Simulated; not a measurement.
# TaC: the effect of functional

The system is TaC.

```
Ta C
1.0
     0.00000    2.23772    2.23772
     2.23772    0.00000    2.23772
     2.23772    2.23772    0.00000
Ta C
1 1
Direct
  0.00000 0.00000 0.00000
  0.50000 0.50000 0.50000
```

The cell isn't the ideal one: volume scaled by 1.02.

Alike in all runs:

| Property | Result |
| --- | --- |
| Program | unnamed code |
| Task | single point |
| Potentials or basis | all-electron LAPW, scalar-relativistic |
| Basis error allowed | 0.001 eV/atom |
| k mesh | 10 × 10 × 10 |
| Occupations | fermi-dirac, width 0.05 eV |
| Spin | no spin polarisation |

```tsv
functional	cutoff	pressure (GPa)
LDA	326 eV (chosen from the basis error)	-13.9
PBEsol	325 eV (chosen from the basis error)	-8.1
r2SCAN	325 eV (chosen from the basis error)	?
```

Problem. What does the run with functional r2SCAN give?

Solution. Pressure -3.1 GPa.

Runs at the PBE level aren't shown here.

Wall time of the runs with 2 atoms in the input: PBEsol single point, 13 s; LDA single point, 13 s; r2SCAN single point, 17 s. They ran on one thread of Arm Neoverse V1. This isn't a like-for-like benchmark. The hosts were shared, so the times are rough. The program was a development build.
